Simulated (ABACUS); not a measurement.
## NbAgO3 under changes of volume

One of the cells (13.032 Å³/atom); the others are scaled copies at fixed shape and fractional positions:

```
CELL_PARAMETERS angstrom
4.02399 0.00000 0.00000
0.00000 4.02399 0.00000
0.00000 0.00000 4.02399
ATOMIC_POSITIONS crystal
Ag 0.50000 0.50000 0.50000
Nb 0.00000 0.00000 0.00000
O 0.00000 0.00000 0.50000
O 0.00000 0.50000 0.00000
O 0.50000 0.00000 0.00000
```

The cell comes from a database or a generator and needn't be the stable form of this composition.

| Item | Value |
| --- | --- |
| Program | ABACUS 3.10.1 |
| Functional | PBEsol |
| Potentials or basis | PseudoDojo NC SR 0.4.1 PBEsol standard |
| Cutoff | 1143 eV |
| Density cutoff | 4572 eV |
| Basis | plane waves |
| k mesh | 7 × 7 × 7 |
| Occupations | fermi-dirac, width 0.05 eV |
| Spin | no spin polarisation |

```tsv
volume (Å³/atom)	energy over the lowest point (meV/atom)	pressure (GPa)	gap on the mesh (eV)
12.250	0.00	1.0	1.49
12.510	1.85	-3.3	1.47
12.771	10.30	-7.1	1.44
13.032	24.60	-10.5	1.41
13.292	44.12	-13.5	1.38
13.553	?	?	?
13.814	96.51	-18.6	1.32
```

What does the run at 13.553 Å³/atom give?

Energy over the lowest point 68.26 meV/atom; pressure -16.2 GPa; gap on the mesh 1.35 eV.

Worked out: A Birch-Murnaghan fit of order 3 (a polynomial in V^(-2/3)) to the other rows has its minimum at 12.31 Å³/atom with B0 = V·E''(V) = 210 GPa and B' = 4.7. It gives 68.26 meV/atom at 13.553 Å³/atom, against the run's 68.26, and -dE/dV = -16.1 GPa, against -16.2. A straight line through the other rows of the gap, of slope -1.44 eV per unit of ln V, gives 1.35 eV, against the run's 1.35.

Energies are extrapolated to zero smearing.

Caveats: an odd mesh through Γ misses points on the zone boundary, where band edges often lie. Spin-orbit coupling on Ag, Nb is left out.

Time and hardware: 7 timed runs behind this (PBEsol equation of state; inputs of 5 atoms) took 19 to 23 s of wall time each (median 21 s), on 4 MPI ranks of Intel Xeon Platinum 8259CL (Skylake/Cascade Lake). Launch command: `OMP_NUM_THREADS=1 mpirun -np 4 abacus > log`. The hosts were shared with other jobs.
